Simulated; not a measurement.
## MgO2: relaxation of cell and atoms with PBE

MgO2:

```
Mg O
1.0
     4.82861    0.00000    0.00000
     0.00000    4.82861    0.00000
     0.00000    0.00000    4.82861
Mg O
4 8
Direct
  0.00000 0.00000 0.00000
  0.50000 0.00000 0.50000
  0.50000 0.50000 0.00000
  0.00000 0.50000 0.50000
  0.58942 0.91058 0.08942
  0.91058 0.08942 0.58942
  0.08942 0.58942 0.91058
  0.41058 0.41058 0.41058
  0.58942 0.58942 0.58942
  0.91058 0.41058 0.08942
  0.08942 0.91058 0.41058
  0.41058 0.08942 0.91058
```

The cell is a database's computed one.

* Program: an electronic-structure code
* Task: relaxation of cell and atoms
* Functional: PBE
* Potentials or basis: built-in PAW
* Cutoff: 420 eV (not typed: the program's choice for these potentials)
* k mesh: 6 × 6 × 6
* Occupations: fermi-dirac, width 0.05 eV
* Spin: no spin polarisation

```yaml
Relaxed_volume: 9.77 Å³/atom
Relaxed_cell: a = 4.895 Å, b = 4.895 Å, c = 4.895 Å, α = 90.00°, β = 90.00°, γ = 90.00°
Space_group_after_relaxing_to_0.05_Å: Pa-3 (No. 205)
Energy_gained_by_relaxing: 6.8 meV/atom
Ionic_steps: 7
Pressure_after_relaxing: 0.0 GPa
Band_gap_on_the_k_mesh: 3.87 eV, indirect (least direct gap 3.98 eV)
```

Step by step:
| step | energy change (eV) | largest force (eV/Å) | volume (Å³) |
| --- | --- | --- | --- |
| 1 | 0.0000 | 0.0813 | 112.58 |
| 2 | -0.0443 | 0.0503 | 114.64 |
| 3 | -0.0535 | 0.0107 | 116.84 |
| 4 | -0.0530 | 0.0042 | 116.94 |
| 5 | -0.0810 | 0.0033 | 116.94 |
| 6 | -0.0796 | 0.0000 | 117.28 |
| 7 | -0.0818 | 0.0001 | 117.28 |

Final structure:
```
Mg O
1.0
     4.89494    0.00000    0.00000
     0.00000    4.89494    0.00000
     0.00000    0.00000    4.89494
Mg O
4 8
Direct
  0.00000 0.00000 0.00000
  0.50000 0.00000 0.50000
  0.50000 0.50000 0.00000
  0.00000 0.50000 0.50000
  0.58851 0.91149 0.08851
  0.91149 0.08851 0.58851
  0.08851 0.58851 0.91149
  0.41149 0.41149 0.41149
  0.58851 0.58851 0.58851
  0.91149 0.41149 0.08851
  0.08851 0.91149 0.41149
  0.41149 0.08851 0.91149
```

Levels at points of the mesh, in eV from the valence-band top:
| k point | band 41 | band 42 | band 43 | band 44 | band 45 | band 46 | band 47 | band 48 |
| --- | --- | --- | --- | --- | --- | --- | --- | --- |
| (0.00, 0.00, 0.00) | -0.46 | -0.46 | 0.00 | 0.00 | 4.50 | 4.50 | 4.50 | 4.56 |
| (0.00, 0.00, -0.50) | -0.67 | -0.67 | -0.12 | -0.12 | 3.93 | 3.93 | 4.40 | 4.40 |
| (0.00, -0.50, -0.50) | -0.48 | -0.48 | -0.48 | -0.48 | 4.16 | 4.16 | 4.16 | 4.16 |
| (-0.50, -0.50, -0.50) | -0.54 | -0.54 | -0.54 | -0.54 | 4.45 | 4.45 | 4.45 | 4.45 |

It took 9.4 s on 4 threads of Intel(R) Xeon(R) 6975P-C (Granite Rapids), with other jobs on the host, peak memory 0.57 GiB.

Caveat: the plane-wave basis is chosen anew once the cell has moved, so the energies of steps on either side of that aren't comparable; the pressure holds a Pulay correction of +0.8 GPa for the finite cutoff. A k mesh can miss the band edges.
